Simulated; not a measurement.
CuO (Tenorite):

```
Cu O
1.0
     2.34465   -1.71340    0.00000
     2.34465    1.71340    0.00000
    -0.86055    0.00000    5.05944
Cu O
2 2
Direct
  0.49680 0.00320 0.50000
  0.00320 0.49680 0.00000
  0.40560 0.57140 0.75370
  0.57140 0.40560 0.25370
```

Base run:

```yaml
Program: an electronic-structure code
Functional: PBEsol
Potentials_or_basis: all-electron LAPW, scalar-relativistic
Cutoff: 426 eV
Density_cutoff: 1705 eV
Basis_error_allowed: 0.002 eV/atom
k_mesh: 10 × 10 × 5
Occupations: fermi-dirac, width 0.05 eV
Spin: no spin polarisation
Hubbard_terms: Cu d U = 4 eV
```

Its results: band gap on the k mesh none (metal or under the smearing width); pressure -0.8 GPa; largest force 0.779 eV/Å.

Question: The run is repeated on the same cell with these changes: hubbard terms from Cu d U = 4 eV to Cu d U = 6 eV. What comes out?

Answer: Band gap on the k mesh none (metal or under the smearing width); pressure 0.4 GPa; largest force 0.807 eV/Å.

Caveats: U is the effective U less J, on atomic orbitals that reach past the spheres; the run has no spin polarisation; U without spin polarisation on a metal has little footing.

Not every run made on this cell is shown here.

Time and hardware: of two timed runs behind this (inputs of 4 atoms), the shorter needed 76 s of wall time and the longer 81 s, on 2 threads of AMD EPYC 7R13 (Zen 3). Launch command: `dft run input.yaml --threads 2 --pin off --max-ram 8192MiB --backend cpu --events-out ev --progress --plain --runs-dir out`. The hosts were shared with other jobs. The program was a development build.
